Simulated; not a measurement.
PbSe with Ba replacing Pb — gradients around a point defect

Defect: Ba replacing Pb, neutral cell, 54 atoms; a supercell of PbSe (rock salt type, Fm-3m) built from a structure deposited in the COD, with the ions relaxed around the defect (PBE).

```cif
data_BaPb26Se27
_symmetry_space_group_name_H-M 'Fm-3m'
_symmetry_Int_Tables_number 225
_cell_length_a 18.3639
_cell_length_b 18.3639
_cell_length_c 18.3639
_cell_angle_alpha 90.000
_cell_angle_beta 90.000
_cell_angle_gamma 90.000
loop_
_atom_site_label
_atom_site_type_symbol
_atom_site_symmetry_multiplicity
_atom_site_Wyckoff_symbol
_atom_site_fract_x
_atom_site_fract_y
_atom_site_fract_z
Ba Ba 4 a 0.0000 0.0000 0.0000
Pb2 Pb 48 h 0.1672 0.1672 0.0000
Pb5 Pb 32 f 0.3333 0.1667 0.1667
Pb15 Pb 24 e 0.5000 0.5000 0.3347
Se28 Se 32 f 0.1668 0.1668 0.1668
Se30 Se 24 e 0.5000 0.5000 0.1717
Se32 Se 48 i 0.5000 0.3330 0.3330
Se41 Se 4 b 0.5000 0.5000 0.5000
```

One atom of each set is listed; the run and its k-mesh use a cell of 54 atoms with edges of 12.99, 12.99, 12.99 Å.

The numbers come from a DFT calculation (PBE, plane waves and PAW, scalar-relativistic, 420 eV cutoff, Γ-centred 2×2×2 k-points, Fermi–Dirac smearing 0.01 eV).

C_Q = eQV_zz/h, which is 24.18 MHz for Q = 1 b and V_zz = 10²¹ V/m²; η = (V_xx − V_yy)/V_zz.

Moments used: Q(137Ba) = 236.0 mb. A dash for C_Q marks nuclei without such a moment.

Problem. List the sites by distance from the defect with their parameters.

Solution. The run is not spin-polarised.

```tsv
site	atoms alike	distance (Å)	V_zz (10²¹ V/m²)	η	C_Q (MHz)
Ba	1	0.00	0.00	–	0
Se30	6	3.15	-8.89	0.00	–
Pb2	12	4.34	-0.58	0.05	–
Se28	8	5.31	-0.055	0.00	–
Pb15	6	6.15	-3.04	0.00	–
Se32	12	6.84	-0.60	0.58	–
Pb5	8	7.50	<0.005	–	–
Se41	1	9.18	0.00	–	–
```

In the pure host every site is cubic and has no gradient, so all of these come from the defect and its images.

The impurity has 6 Se at 3.15 Å.

The defect repeats with the cell of 54 atoms, so it feels its images. Se32, Pb5 and Se41 lie about as near to a second image as to the first, so V_zz and η there (zeros too) aren't those beside a lone defect. The relaxation keeps the site symmetry m-3m of the start, so the impurity can't leave its site; a start off the site could end lower. Spin–orbit coupling is left out, which by the program's warning shifts gradients at and beside heavy atoms such as Pb by some per cent, and by up to a factor of two. With a gap of 0.4 eV on this mesh, small gradients can still move by 0.1 × 10²¹ V/m² or more as the k-mesh gets denser.

Run time: the run behind this (54 atoms in its input) took 2.3 min of wall time on 4 threads of Intel Xeon Platinum 8375C (Ice Lake), with a peak memory of 7.7 GiB. Command: `dft run input.yaml --threads 4 --pin off --max-ram 10240MiB --backend cpu --events-out ev --progress --plain --runs-dir out`. The machine was shared, so the time is rough. The program was a development build.
